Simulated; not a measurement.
## Equilibrium volume of BeNi by functional

```cif
data_structure
_symmetry_space_group_name_H-M 'Pm-3m'
_symmetry_Int_Tables_number 221
_cell_length_a 2.5870
_cell_length_b 2.5870
_cell_length_c 2.5870
_cell_angle_alpha 90.000
_cell_angle_beta 90.000
_cell_angle_gamma 90.000
_cell_volume 17.31
loop_
_atom_site_label
_atom_site_type_symbol
_atom_site_symmetry_multiplicity
_atom_site_Wyckoff_symbol
_atom_site_fract_x
_atom_site_fract_y
_atom_site_fract_z
_atom_site_occupancy
Be1 Be 1 a 0.00000 0.00000 0.00000 1
Ni1 Ni 1 b 0.50000 0.50000 0.50000 1
```

The runs use the primitive cell with vectors (2.587, 0.000, 0.000), (0.000, 2.587, 0.000), (0.000, 0.000, 2.587) Å, to which the k mesh refers.

Structure from Materials Project entry mp-1033 (possibly hypothetical), not relaxed further.

Spin polarisation is left out, and whether a magnetic state lies lower isn't shown here.

All-electron LAPW, scalar-relativistic.

The runs use a Γ-centred 14×14×14 k mesh, Fermi–Dirac smearing of 0.03 eV, basis error target 0.5 meV/atom, no spin polarisation.

With PBEsol, a Birch–Murnaghan fit over five volumes gives V0 = 8.61 Å³/atom, B0 = 197.9 GPa and B0′ = 4.19. At the listed cell (8.66 Å³/atom) the functionals give these pressures:

```json
{"functional": "PBEsol", "P (GPa)": "-1.00"}
{"functional": "LDA", "P (GPa)": "-7.66"}
{"functional": "r²SCAN", "P (GPa)": "0.28"}
{"functional": "PBE", "P (GPa)": "5.29"}
```

Taking the stiffness at this cell, B = B0 + B0′P = 193.7 GPa, to hold for all functionals, estimate each one's zero-pressure volume for this shape.

Murnaghan's form from the cell, V0 = V (1 − B0′P/B)^(−1/B0′), gives LDA 8.35, r²SCAN 8.67, PBE 8.91 Å³/atom, against 8.61 for PBEsol; in length, LDA -1.0 %, r²SCAN +0.2 %, PBE +1.1 % from PBEsol. Each functional's own stiffness differs, by 20 to 30 % at times, and the shifts of volume are uncertain by as much.

A second r²SCAN run at V/V(cell) = 0.96 gives 9.08 GPa. Use both r²SCAN points to improve its estimate.

The mean modulus over that step is −ΔP/Δln V = 216 GPa. A Murnaghan curve with the same B0′ through both points has B0 = 196 GPa and V0 = 8.67 Å³/atom, which confirms the first estimate of 8.67.

Cost: 9 timed runs behind this (inputs of 2 atoms) needed 9.7 to 16 s of wall time each (median 13 s), on one thread of Arm Neoverse V2 (where recorded). Launch command: `dft run input.yaml --threads 1 --pin off --max-ram 2048MiB --backend cpu --events-out ev --progress --plain --runs-dir out`. Some hosts were shared, and the program was a development build.
